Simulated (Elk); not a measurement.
# Momentum density of Be₂C (Fm-3m)

```xyz
3
Lattice="0.0000 2.1650 2.1650 2.1650 0.0000 2.1650 2.1650 2.1650 0.0000" Properties=species:S:1:pos:R:3 pbc="T T T"
Be    1.0825    1.0825    1.0825
Be    3.2475    3.2475    3.2475
C     0.0000    0.0000    0.0000
```

The conventional cell has a = 4.330 Å, b = 4.330 Å, c = 4.330 Å, α = 90.00°, β = 90.00°, γ = 90.00°. Around Be (atom 1) lie 4 C at 1.87 Å. C (atom 3) has 8 Be at 1.87 Å as nearest neighbours.

Unless marked otherwise, the numbers come from PBEsol, all-electron APW+lo in Elk 11.2.3 with local patches, scalar-relativistic. k mesh 10×10×10, Fermi-Dirac smearing of 0.027 eV, RKmax 7.5. Cell and positions are as listed in the database, not relaxed.

The momentum density of the 8 electrons in bands (cores left out) is summed up to 8 bohr⁻¹ and integrated over planes: J(p) = ∬ ρ(p) d²p⊥, in electrons a cell per bohr⁻¹, impulse approximation, no correlation correction.

(1) What are the directional profiles (Cartesian directions)?

(2) How many electrons have |p| along the first direction under 4 bohr⁻¹, and how large is the anisotropy?

Answers

(1) 

```
p (bohr⁻¹)  J[100]  J[110]  J[111]
      0.00   4.398   4.509   4.308
      0.25   4.277   4.264   4.202
      0.50   3.759   3.578   3.777
      0.75   2.706   2.743   2.797
      1.00   1.521   1.761   1.576
      1.25   0.648   0.570   0.684
      1.50   0.279   0.228   0.247
      1.75   0.154   0.140   0.127
      2.00   0.098   0.107   0.078
      2.25   0.073   0.086   0.059
      2.50   0.060   0.057   0.054
      2.75   0.048   0.041   0.055
      3.00   0.035   0.032   0.046
      3.25   0.025   0.028   0.032
      3.50   0.018   0.021   0.020
      3.75   0.014   0.015   0.012
      4.00   0.012   0.011   0.009
```

(2) Twice the area under J[100] is 7.96 (the cutoff trims the planes, and the coarse grid in p adds an error of a per cent or so) of 8; the rest lies at higher momentum, in the tails that orthogonality to the cores and any tightly bound shells give, or beyond the cutoff. Against J[100], the largest difference is J[110] − J[100] near p = 1.00, 0.240, or 5.5 % of J(0).

Keep in mind: this read-out of Elk was held against a second program or published values on a few crystals only.

Run time: the Elk run behind this (3 atoms in its input) took 30 s of wall time on 2 threads of Intel Xeon Platinum 8488C (Sapphire Rapids). The command was `OMP_NUM_THREADS=2 elk`. The host was shared, so the time is rough.
